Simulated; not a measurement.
# NaTiO2 (R-3m): a series of runs

One crystal, NaTiO2, is run at these levels: LDA; tasks: single point, equation of state.

Everything below comes from runs of the program. Logs are shortened: lines on timing, memory, paths and dates and some standing lists are left out, and cuts for length are marked.

### Step 1. The crystal as given

Symmetry: R-3m, No. 166, trigonal system. Conventional cell: a = 3.013 Å, b = 3.013 Å, c = 16.197 Å, α = 90.00°, β = 90.00°, γ = 120.00°. Ti (site symmetry -3m) has 6 O at 2.07 Å as nearest neighbours. Around Na (site symmetry -3m) lie 6 O at 2.35 Å. O (site symmetry 3m) has 3 Ti at 2.07 Å and 3 Na at 2.35 Å as nearest neighbours.

The cell comes from a database or a generator and needn't be the stable form of this composition.

### Step 2. Single point, LDA, 9.98 Å³/atom (volume scaled by 0.94)

File input.yaml:

```yaml
crystal:
  lattice:
    - [1.4758360559, 0.8520743442, 5.2888299621]
    - [-1.4758360559, 0.8520743442, 5.2888299621]
    - [0.0, -1.7041486883, 5.2888299621]
  atoms:
    - { symbol: Ti, position: [0.5, 0.5, 0.5] }
    - { symbol: Na, position: [0.0, 0.0, 0.0] }
    - { symbol: O, position: [0.23619639, 0.23619639, 0.23619639] }
    - { symbol: O, position: [0.76380361, 0.76380361, 0.76380361] }
kpoints:
  mp_grid: { grid: [10, 10, 10] }
scf:
  occupations: { method: fermi_dirac, width: 0.05 }
hamiltonian:
  xc: lda
  pseudopotentials: { kind: all_electron, lapw: { basis_error: 0.002 } }
output:
  forces: true
  stress: true
  eigenvalues: true
```

Potentials or basis: all-electron LAPW, scalar-relativistic.

Command:

```
$ dft run input.yaml --threads 2 --pin off --max-ram 8192MiB --backend cpu --events-out ev --progress --plain --runs-dir out
```

Standard output:

```text
Warning: RAYON_NUM_THREADS=2 ignored (pool sized by the plan → 2); use --threads N
LAPW: plane waves up to 9.618 Å⁻¹, error target 2.0e-3 eV per atom; small_component_spin mean_spin; O in spheres of 0.937 Å, 8 of its electrons in bands, Dirac shells []; Na in spheres of 1.093 Å, 9 of its electrons in bands, Dirac shells []; Ti in spheres of 1.093 Å, 20 of its electrons in bands, Dirac shells [] (how accurate: hamiltonian.pseudopotentials.lapw.basis_error, Limitations)
Engine: dft, x86_64-unknown-linux-gnu
Pseudopotentials: kind: all_electron
Pseudopotential: Ti, LAPW, valence charge 20, lapw/all_electron/scalar/gaussian/Ti, Koelling and Harmon's equation, gaussian nucleus
Pseudopotential: Na, LAPW, valence charge 9, lapw/all_electron/scalar/gaussian/Na, Koelling and Harmon's equation, gaussian nucleus
Pseudopotential: O, LAPW, valence charge 8, lapw/all_electron/scalar/gaussian/O, Koelling and Harmon's equation, gaussian nucleus
Functional definition: SPW92
  exchange = slater_x
  correlation = pw_c
Crystal: 4 atoms, lattice volume = 39.905 Å³
Basis set: ecut = 352.4377969823959 eV, 611 PW (Γ), FFT grids on a1−a3, a2−a3, a3, exchange–correlation at level 2
Bands: 27, of which v1, the nominal top of the filled ones, is band 23 counted from 1 (22 counted from 0)
Symmetry: 12 space group operations
Space group: R-3m (ITA 166), of the structure as read, at distance tolerance 3.4e-5 Å
k-points: 116 of 1000
Non-local potential: Ti, projectors of the file, none
Non-local potential: Na, projectors of the file, none
Non-local potential: O, projectors of the file, none
Initial density: superposition of atomic densities (chi_scale 0.1, normalization cell, long waves kept (reshape's long-wave potential 0.07 eV rms))
Initial wavefunctions: plane waves of lowest kinetic energy (no species holds an atomic orbital)
Functional: x = slater, c = lda
iter 1 solved again at ethr=1.50e-2 eV; its pass at ethr=1.00e-1 eV (dr2=6.77e0 eV) is discarded
SCF iter   1: F=—  HF=-31665.860174 eV  |F-HF|=—  |Δ(HF+E_count)|=         —  Δρ=1.22e-1  dr2=6.77e0  ethr=1.50e-2  ⟨swp⟩=2.0  Hψ=20108  notcnv=0
preconditioner: auto → Kerker (q_TF=auto, 2.783 Å⁻¹)  [metal: Δε(μ)=0.007 eV  Ē_g=16.369 eV  σ=0.050 eV  W_gap=0.03  n_scr=16 (ndim 8)  ℏωp=28.2 eV  f_vac=0.000  D(μ)=2.41/eV (n_scr^D=28)]
SCF iter   2: F=—  HF=-31663.026438 eV  |F-HF|=—  |Δ(HF+E_count)|=    2.83e0  Δρ=3.46e-2  dr2=1.06e0  ethr=1.50e-2  ⟨swp⟩=3.0  Hψ=9943  notcnv=0
SCF iter   3: F=—  HF=-31662.526183 eV  |F-HF|=—  |Δ(HF+E_count)|=   5.00e-1  Δρ=3.78e-2  dr2=8.27e-1  ethr=2.35e-3  ⟨swp⟩=3.0  Hψ=10422  notcnv=0
SCF iter   4: F=—  HF=-31662.396490 eV  |F-HF|=—  |Δ(HF+E_count)|=   1.30e-1  Δρ=1.47e-2  dr2=2.95e-1  ethr=1.84e-3  ⟨swp⟩=2.5  Hψ=9500  notcnv=0
SCF iter   5: F=—  HF=-31662.321579 eV  |F-HF|=—  |Δ(HF+E_count)|=   7.49e-2  Δρ=1.46e-2  dr2=1.77e-1  ethr=6.55e-4  ⟨swp⟩=2.0  Hψ=10058  notcnv=0
iter 6 solved again at ethr=3.46e-5 eV; its pass at ethr=3.93e-4 eV (dr2=1.56e-2 eV) is discarded
SCF iter   6: F=—  HF=-31662.271187 eV  |F-HF|=—  |Δ(HF+E_count)|=   5.04e-2  Δρ=3.39e-3  dr2=1.55e-2  ethr=3.46e-5  ⟨swp⟩=2.0  Hψ=16181  notcnv=0
SCF iter   7: F=—  HF=-31662.265908 eV  |F-HF|=—  |Δ(HF+E_count)|=   5.28e-3  Δρ=2.20e-3  dr2=5.15e-3  ethr=3.44e-5  ⟨swp⟩=2.6  Hψ=9754  notcnv=0
SCF iter   8: F=—  HF=-31662.264862 eV  |F-HF|=—  |Δ(HF+E_count)|=   1.05e-3  Δρ=1.49e-3  dr2=1.61e-3  ethr=1.14e-5  ⟨swp⟩=2.0  Hψ=9651  notcnv=0
SCF iter   9: F=—  HF=-31662.264447 eV  |F-HF|=—  |Δ(HF+E_count)|=   4.15e-4  Δρ=8.03e-4  dr2=4.37e-4  ethr=3.57e-6  ⟨swp⟩=2.0  Hψ=9649  notcnv=0
SCF iter  10: F=—  HF=-31662.264290 eV  |F-HF|=—  |Δ(HF+E_count)|=   1.57e-4  Δρ=9.05e-5  dr2=5.14e-6  ethr=9.71e-7  ⟨swp⟩=2.6  Hψ=9744  notcnv=0
SCF iter  11: F=—  HF=-31662.264288 eV  |F-HF|=—  |Δ(HF+E_count)|=   1.47e-6  Δρ=1.58e-5  dr2=1.16e-7  ethr=1.14e-8  ⟨swp⟩=2.7  Hψ=9751  notcnv=0
SCF iter  12: F=-31662.264288 eV  HF=-31662.264288 eV  |F-HF|=1.30e-9  |Δ(HF+E_count)|=   3.94e-8  Δρ=3.94e-6  dr2=7.19e-9  ethr=2.58e-10  ⟨swp⟩=2.6  Hψ=9807  notcnv=0
SCF 1 converged in 12 iterations: F = -31662.264288 eV  dr2 = 7.19e-9
SCF converged after 12 iterations
Free energy (F): -31662.264288 eV
Harris-Foulkes:  -31662.264288 eV  (|F-HF|=1.30e-9)
Internal energy: -31662.246349 eV  (E = F + TS)
E sigma→0 (E₀):  -31662.255319 eV
Entropy (-TS):   -0.017940 eV (-4.485 meV/atom)
Fermi energy:    12.442473 eV
--- Per-component energies (eV) ---
  E_band       = -5872.568264
  E_kinetic    = 31856.466159
  E_xc         = -1912.716957
  E_electrostatic = -61605.995551  (all electrons and nuclei)
  E_smearing   = -0.017940  (= −TS)
  E_closure    = 0.000000  (closes the sum)
  E_atoms      = -31631.358110  (free atoms, spherical and without spin; not in F)
  Σ components = -31662.264288   (vs F -31662.264288, Δ=0.00e0)
  Basis errors (estimates in eV, not in F): energy 6.7e-4 per atom: plane waves 5.3e-4 (3.0e-4 summed), levels above the bands 1.3e-30, relativity 7.8e-9, radial functions 1.4e-4, core shells 7.1e-11; eigenvalues (radial functions only) 8.3e-6; not estimated: angular momenta, meshes, grids; target (lapw.basis_error) 2.0e-3; muffin-tin radii O 0.937 Å, Na 1.093 Å, Ti 1.093 Å
--- Forces (eV/Å), atoms counted from 1 ---
  atom   1  Ti    -0.00000000     0.00000000     0.00000000
  atom   2  Na     0.00000000     0.00000000    -0.00000000
  atom   3  O      0.00000000     0.00000000     0.41285250
  atom   4  O      0.00000000    -0.00000000    -0.41285250
  max |Σ_I F_I| component: 5.05e-32 eV/Å
--- Stress (GPa, compression-positive) ---
       -1.516156       0.000000       0.000000
        0.000000      -1.516156       0.000000
        0.000000       0.000000       5.239820
  P = ⅓ Tr σ = 0.7358 GPa (7.358 kbar)
--- Band table (eV; the first three rows and the last of 116) ---
  k-point 0: bands = ["-518.3823", "-490.9962", "-490.9962", "-426.8335", "-426.8335", "-426.7885", "-45.2398", "-39.4716", "-21.8689", "-21.6190", "-21.6190", "-12.1020", "-11.8807", "-11.8807", "-8.1761", "-6.6245", "4.3082", "6.1886", "6.1886", "8.0517", "8.5547", "8.5547", "12.6096", "12.6096", "13.2968", "14.7263", "15.7107"]
  k-point 1: bands = ["-518.3823", "-490.9962", "-490.9962", "-426.8335", "-426.8335", "-426.7885", "-45.2315", "-39.4685", "-21.8526", "-21.6845", "-21.6315", "-12.0905", "-11.9166", "-11.8868", "-8.0411", "-6.6751", "4.4904", "5.9893", "6.2513", "8.0268", "8.1830", "8.3909", "12.5922", "12.8014", "13.3414", "15.0568", "15.6005"]
  k-point 2: bands = ["-518.3823", "-490.9962", "-490.9962", "-426.8335", "-426.8335", "-426.7885", "-45.2097", "-39.4604", "-21.8559", "-21.8062", "-21.6641", "-12.0601", "-12.0058", "-11.9028", "-7.7010", "-6.7915", "4.9368", "5.7064", "6.3914", "6.9037", "8.0541", "8.2524", "12.4478", "13.2222", "13.5299", "15.0225", "15.7655"]
  k-point 115: bands = ["-518.3823", "-490.9962", "-490.9962", "-426.8335", "-426.8335", "-426.7885", "-45.2397", "-39.4718", "-21.8670", "-21.6190", "-21.6190", "-12.1437", "-11.8808", "-11.8808", "-7.8682", "-6.9380", "5.1786", "6.2316", "6.2316", "6.6908", "8.4730", "8.4730", "12.6255", "12.6255", "13.3946", "15.7689", "15.7689"]
```

Run time: 30 s. Hardware: 2 threads of AMD EPYC 7R43 (Zen 3), shared host; peak memory 0.69 GiB.

What came out:

```yaml
Free_energy: -31662.2643 eV
Pressure: 0.7 GPa
Largest_force: 0.413 eV/Å
Band_gap_on_the_k_mesh: none (metal or under the smearing width)
```

Caveat: an odd number of electrons without spin polarisation forces a metal; a magnetic or distorted state may lie lower; semilocal functionals often make such compounds metallic where correlation or magnetic order opens a gap, which also shifts bond lengths.

### Step 3. Single point, LDA, 10.19 Å³/atom (volume scaled by 0.96)

Changes to input.yaml since step 2:

```diff
@@ -2,5 +2,5 @@
   lattice:
-    - [1.4758360559, 0.8520743442, 5.2888299621]
-    - [-1.4758360559, 0.8520743442, 5.2888299621]
-    - [0.0, -1.7041486883, 5.2888299621]
+    - [1.48622961, 0.8580750654, 5.3260764707]
+    - [-1.48622961, 0.8580750654, 5.3260764707]
+    - [0.0, -1.7161501308, 5.3260764707]
   atoms:
```

Potentials or basis: all-electron LAPW, scalar-relativistic.

Command:

```
$ dft run input.yaml --threads 2 --pin off --max-ram 8192MiB --backend cpu --events-out ev --progress --plain --runs-dir out
```

It took 33 s on 2 threads of AMD EPYC 7R43 (Zen 3), shared host; peak memory 0.69 GiB.

The run converged. Its results:

* Free energy: -31662.2578 eV
* Pressure: -3.1 GPa
* Largest force: 0.193 eV/Å
* Band gap on the k mesh: none (metal or under the smearing width)

Caveat: an odd number of electrons without spin polarisation forces a metal; a magnetic or distorted state may lie lower; semilocal functionals often make such compounds metallic where correlation or magnetic order opens a gap, which also shifts bond lengths.

### Step 4. Single point, LDA, 10.40 Å³/atom (volume scaled by 0.98)

Changes to input.yaml since step 3:

```diff
@@ -2,5 +2,5 @@
   lattice:
-    - [1.48622961, 0.8580750654, 5.3260764707]
-    - [-1.48622961, 0.8580750654, 5.3260764707]
-    - [0.0, -1.7161501308, 5.3260764707]
+    - [1.4964797933, 0.8639930115, 5.3628091933]
+    - [-1.4964797933, 0.8639930115, 5.3628091933]
+    - [0.0, -1.727986023, 5.3628091933]
   atoms:
```

Command:

```
$ dft run input.yaml --threads 2 --pin off --max-ram 8192MiB --backend cpu --events-out ev --progress --plain --runs-dir out
```

Wall time 33 s (2 threads of AMD EPYC 7R43 (Zen 3), shared host); peak memory 0.69 GiB.

The run converged. Its results:

```yaml
Free_energy: -31662.2321 eV
Pressure: -6.5 GPa
Largest_force: 0.011 eV/Å
Band_gap_on_the_k_mesh: none (metal or under the smearing width)
```

Caveat: an odd number of electrons without spin polarisation forces a metal; a magnetic or distorted state may lie lower; semilocal functionals often make such compounds metallic where correlation or magnetic order opens a gap, which also shifts bond lengths.

### Step 5. Single point, LDA, 10.61 Å³/atom

Changes to input.yaml since step 4:

```diff
@@ -2,5 +2,5 @@
   lattice:
-    - [1.4964797933, 0.8639930115, 5.3628091933]
-    - [-1.4964797933, 0.8639930115, 5.3628091933]
-    - [0.0, -1.727986023, 5.3628091933]
+    - [1.50659145, 0.8698309792, 5.3990454898]
+    - [-1.50659145, 0.8698309792, 5.3990454898]
+    - [0.0, -1.7396619584, 5.3990454898]
   atoms:
```

Command:

```
$ dft run input.yaml --threads 2 --pin off --max-ram 8192MiB --backend cpu --events-out ev --progress --plain --runs-dir out
```

Run time: 30 s. Hardware: 2 threads of AMD EPYC 7R43 (Zen 3), shared host; peak memory 0.68 GiB.

The run converged. Its results:

```
Free energy            : -31662.1892 eV
Pressure               : -9.6 GPa
Largest force          : 0.199 eV/Å
Band gap on the k mesh : none (metal or under the smearing width)
```

Caveat: an odd number of electrons without spin polarisation forces a metal; a magnetic or distorted state may lie lower; semilocal functionals often make such compounds metallic where correlation or magnetic order opens a gap, which also shifts bond lengths.

### Step 6. Single point, LDA, 10.83 Å³/atom (volume scaled by 1.02)

Changes to input.yaml since step 5:

```diff
@@ -2,5 +2,5 @@
   lattice:
-    - [1.50659145, 0.8698309792, 5.3990454898]
-    - [-1.50659145, 0.8698309792, 5.3990454898]
-    - [0.0, -1.7396619584, 5.3990454898]
+    - [1.5165691676, 0.8755916171, 5.4348018]
+    - [-1.5165691676, 0.8755916171, 5.4348018]
+    - [0.0, -1.7511832343, 5.4348018]
   atoms:
```

Potentials or basis: all-electron LAPW, scalar-relativistic.

Command:

```
$ dft run input.yaml --threads 2 --pin off --max-ram 8192MiB --backend cpu --events-out ev --progress --plain --runs-dir out
```

Run time: 31 s. Hardware: 2 threads of AMD EPYC 7R43 (Zen 3), shared host; peak memory 0.68 GiB.

It converged, with:

```
Free energy            : -31662.1310 eV
Pressure               : -12.3 GPa
Largest force          : 0.373 eV/Å
Band gap on the k mesh : none (metal or under the smearing width)
```

Caveat: an odd number of electrons without spin polarisation forces a metal; a magnetic or distorted state may lie lower; semilocal functionals often make such compounds metallic where correlation or magnetic order opens a gap, which also shifts bond lengths.

### Step 7. Single point, LDA, 11.04 Å³/atom (volume scaled by 1.04)

Changes to input.yaml since step 6:

```diff
@@ -2,5 +2,5 @@
   lattice:
-    - [1.5165691676, 0.8755916171, 5.4348018]
-    - [-1.5165691676, 0.8755916171, 5.4348018]
-    - [0.0, -1.7511832343, 5.4348018]
+    - [1.5264172953, 0.8812774363, 5.4700937096]
+    - [-1.5264172953, 0.8812774363, 5.4700937096]
+    - [0.0, -1.7625548726, 5.4700937096]
   atoms:
```

Command:

```
$ dft run input.yaml --threads 2 --pin off --max-ram 8192MiB --backend cpu --events-out ev --progress --plain --runs-dir out
```

Run time: 26 s. Hardware: 2 threads of AMD EPYC 7R43 (Zen 3), shared host; peak memory 0.68 GiB.

The run converged. Its results:

```
Free energy            : -31662.0591 eV
Pressure               : -14.8 GPa
Largest force          : 0.534 eV/Å
Band gap on the k mesh : none (metal or under the smearing width)
```

Caveat: an odd number of electrons without spin polarisation forces a metal; a magnetic or distorted state may lie lower; semilocal functionals often make such compounds metallic where correlation or magnetic order opens a gap, which also shifts bond lengths.

### Step 8. Single point, LDA, 11.25 Å³/atom (volume scaled by 1.06)

Changes to input.yaml since step 7:

```diff
@@ -2,5 +2,5 @@
   lattice:
-    - [1.5264172953, 0.8812774363, 5.4700937096]
-    - [-1.5264172953, 0.8812774363, 5.4700937096]
-    - [0.0, -1.7625548726, 5.4700937096]
+    - [1.5361399606, 0.8868908197, 5.5049360102]
+    - [-1.5361399606, 0.8868908197, 5.5049360102]
+    - [0.0, -1.7737816395, 5.5049360102]
   atoms:
```

Command:

```
$ dft run input.yaml --threads 2 --pin off --max-ram 8192MiB --backend cpu --events-out ev --progress --plain --runs-dir out
```

Run time: 25 s. Hardware: 2 threads of AMD EPYC 7R43 (Zen 3), shared host; peak memory 0.67 GiB.

Results (log left out):

```yaml
Free_energy: -31661.9751 eV
Pressure: -16.9 GPa
Largest_force: 0.682 eV/Å
Band_gap_on_the_k_mesh: none (metal or under the smearing width)
```

Caveat: an odd number of electrons without spin polarisation forces a metal; a magnetic or distorted state may lie lower; semilocal functionals often make such compounds metallic where correlation or magnetic order opens a gap, which also shifts bond lengths.

### Step 9. Equation of state, LDA

Potentials or basis: all-electron LAPW, scalar-relativistic.

This step only gathers the single runs of the series.

Results:

```
Equilibrium volume                        : 10.02 Å³/atom (rough: see the caveat)
Bulk modulus at fixed shape and positions : 188 GPa (rough)
```

Energy against volume, from the lowest point:
```
volume (Å³/atom)  energy (meV/atom)
           9.976               0.00
          10.188               1.62
          10.401               8.05
          10.613              18.77
          10.825              33.32
          11.038              51.28
          11.250              72.30
```

Caveat: the minimum lies near or beyond the end of the volumes run; the cell was scaled at fixed shape and fractional positions, which overstates the stiffness of a crystal with free parameters, most of all of layers and chains.
